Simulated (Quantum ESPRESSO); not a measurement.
**SnSeS: single point with PBEsol**

SnSeS:

```
Sn Se S
1.0
     3.76020    0.00000    0.00000
    -1.88010    3.25643    0.00000
     0.00000    0.00000    6.36403
Sn Se S
1 1 1
Direct
  0.33333 0.66667 0.00765
  0.00000 0.00000 0.75771
  0.66667 0.33333 0.23464
```

The cell comes from a database or a generator and needn't be the stable form of this composition.

```json
{
 "Program": "Quantum ESPRESSO 7.5",
 "Task": "single point",
 "Functional": "PBEsol",
 "Potentials or basis": "GBRV 1.5 PBEsol",
 "Cutoff": "925 eV",
 "Density cutoff": "7401 eV",
 "k mesh": "8 × 8 × 4",
 "Occupations": "fermi-dirac, width 0.05 eV",
 "Spin": "no spin polarisation",
 "Mixing beta": "0.5",
 "Most SCF iterations": "120",
 "SCF threshold": "6e-10 Ry"
}
```

```yaml
Pressure: -0.8 GPa
Largest_force: 0.053 eV/Å
Band_gap_on_the_k_mesh: 0.92 eV, indirect (least direct gap 1.31 eV)
```

Forces on the atoms (eV/Å):
```
Sn   0.000  0.000 -0.004
Se   0.000  0.000 -0.049
S    0.000  0.000  0.053
```

Stress tensor (GPa, compression positive):
```
-1.07  0.00  0.00
 0.00 -1.07  0.00
 0.00  0.00 -0.20
```

Levels at points of the mesh, in eV from the valence-band top:
```tsv
k point	band 10	band 11	band 12	band 13	band 14	band 15	band 16	band 17
(0.00, 0.00, 0.00)	-0.93	-0.31	-0.05	-0.05	1.26	3.19	4.84	4.84
(0.00, 0.00, -0.50)	-0.95	-0.95	0.00	0.00	2.29	3.22	4.68	4.68
(0.00, -0.50, 0.00)	-2.63	-2.55	-0.97	-0.32	1.15	4.00	5.66	5.77
(0.00, -0.50, -0.50)	-2.46	-2.03	-0.74	-0.52	0.92	4.31	5.09	5.89
```

Run time: 49 s on 2 MPI ranks on Arm Neoverse V1, on a shared host, peak memory 0.6 GiB a rank.

Caveat: spin-orbit coupling is left out, which moves the levels of the heavy elements; this functional lacks dispersion, which binds the layers, so the pressure and a relaxed spacing across them are unreliable. A k mesh can miss the band edges.
